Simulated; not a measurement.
**BePd: response to uniaxial strain along c**

One table from this session's results is given with a row withheld; the runs are named, their logs left out.

Program: an electronic-structure code. Level of theory: DFT PBEsol, scalar-relativistic, plane waves, PAW. These are calculated values, not measurements.

2 further runs of the same task are left out: 2 set aside as unsound or not needed.

### The starting structure

The structure is cubic, space group Pm-3m (No. 221). The conventional cell has a = 2.798 Å, b = 2.798 Å, c = 2.798 Å, α = 90.00°, β = 90.00°, γ = 90.00°. Be (site symmetry m-3m) is surrounded by 8 Pd at 2.42 Å. Pd (site symmetry m-3m) has 8 Be at 2.42 Å in its first shell of neighbours.

Coordinates:

```
CELL_PARAMETERS angstrom
2.79764 0.00000 0.00000
0.00000 2.79764 0.00000
0.00000 0.00000 2.79764
ATOMIC_POSITIONS crystal
Be 0.00000 0.00000 0.00000
Pd 0.50000 0.50000 0.50000
```

It is the result of an earlier relaxation at this level (volume 10.95 Å³/atom; gap on the mesh: none (metal)).

The unstrained cell was computed beforehand with the same settings: E(σ→0) = -6998.2460 eV for 2 atoms, gap none (metal).

Set-up of the first run:

The input, input.yaml:

```yaml
crystal:
  lattice:
    - [2.8046332321, 0.0, 0.0]
    - [0.0, 2.8046332321, 0.0]
    - [0.0, 0.0, 2.7696627429]
  atoms:
    - { symbol: Be, position: [0.0, 0.0, 0.0] }
    - { symbol: Pd, position: [0.5, 0.5, 0.5] }
basis:
  ecutwfc: 420
kpoints:
  mp_grid: { grid: [18, 18, 18] }
hamiltonian:
  xc: pbesol
scf:
  occupations: { method: gaussian, width: 0.1 }
output:
  forces: true
  stress: true
  eigenvalues: true
relax:
  adjacent_minimum: "off"
  f_tol: 0.008
  max_steps: 40
  cell: { stress_tol: 0.015, fix: [c, angles] }
```

Launch:

```bash
$ dft run input.yaml --threads 1 --pin off --max-ram 2560MiB --backend cpu --events-out ev --progress --plain --runs-dir out
```

Among the steps run: At -1.0 %; Strain +1.0 %; At -2.0 %; At +2.0 %; The cell strained by -3.0 %; Strain +3.0 %.

One of the session's tables, all rows but one given; the rest of the session is left out.

Lengths are those of the vectors of the cell that was run; stresses in GPa:

```
strain (%)  ΔE (meV/atom)  a (Å)  b (Å)  c (Å)
      -3.0            4.4  2.829  2.829  2.714
      -2.0            1.2  2.820  2.820  2.742
      -1.0            0.1  2.810  2.810  2.770
      +0.0            0.0  2.798  2.798  2.798
      +1.0              ?      ?      ?      ?
      +2.0           -0.6  2.770  2.770  2.854
      +3.0           -0.6  2.761  2.761  2.882
```

Estimate the missing values for strain (%) = +1.0.

Worked estimate for «ΔE (meV/atom)». A straight line through the neighbours (0.0, 0.0) and (2.0, -0.6) gives 0.0 + (-0.6 − 0.0) × (1.0 − 0.0) / (2.0 − 0.0) = -0.3; a parabola fitted to 4 rows on both sides gives -0.3.

The run gave: ΔE (meV/atom): -0.1; a (Å): 2.783; b (Å): 2.783; c (Å): 2.826. In «ΔE (meV/atom)» the line misses by -0.2 and the parabola by -0.2. Between these rows the values bend or scatter more than so simple an estimate can follow.

ΔE is over the unstrained cell. Stress in GPa, positive in compression, on the Cartesian axes of the input. 

Wall times with 2 atoms in the input: PBEsol single point, 4 s; PBEsol cell relaxation (7 runs), 10 to 48 s each. They ran on one thread of Arm Neoverse V1. This isn't a like-for-like benchmark. The hosts were shared, so the times are rough. The program was a development build.
